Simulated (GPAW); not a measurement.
MgSi:

```
Si Mg
1.0
     2.90839    0.00000    0.00000
     0.00000    2.90839    0.00000
     0.00000    0.00000    4.10343
Si Mg
1 1
Cartesian
  1.4542 1.4542 2.0517
  0.0000 0.0000 0.0000
```

The cell comes from a database or a generator and needn't be the stable form of this composition.

* Program: GPAW 26.7.0
* Task: relaxation of cell and atoms
* Functional: PBEsol
* Potentials or basis: PAW data sets generated in the run's folder for this functional
* Cutoff: 800 eV
* Basis: pw
* k mesh: 8 × 8 × 6
* Occupations: fermi-dirac, width 0.05 eV
* Spin: no spin polarisation

At the start: pressure -1.8 GPa; volume 17.35 Å³/atom.

**Question.** Where does the relaxation end?

**Answer.** Over 6 steps the energy falls by 5.2 meV/atom and the volume is 16.95 Å³/atom (-2.4 %); space group P4/mmm (No. 123, to 0.05 Å).

Step by step:
```csv
step,energy change (eV),largest force (eV/Å),pressure (GPa),volume (Å³)
1,0.0000,0.0000,-1.78,34.71
2,-0.0029,0.0000,-1.50,34.57
3,-0.0103,0.0000,0.31,33.73
4,-0.0104,0.0000,0.17,33.79
5,-0.0104,0.0000,0.09,33.83
6,-0.0104,0.0000,-0.02,33.89
```

Final structure:
```yaml
crystal:
  lattice:
    - [2.90549, 0.00000, 0.00000]
    - [0.00000, 2.90549, 0.00000]
    - [0.00000, 0.00000, 4.01480]
  atoms:
    - { symbol: Si, position: [0.50000, 0.50000, 0.50000] }
    - { symbol: Mg, position: [0.00000, 0.00000, 0.00000] }
```

Caveat: the real-space grid changes only in steps as the cell moves.

The PBEsol cell relaxation behind this (2 atoms in its input) needed 92 s of wall time on one thread of Arm Neoverse V1. The host was shared with other jobs, which can slow a run.
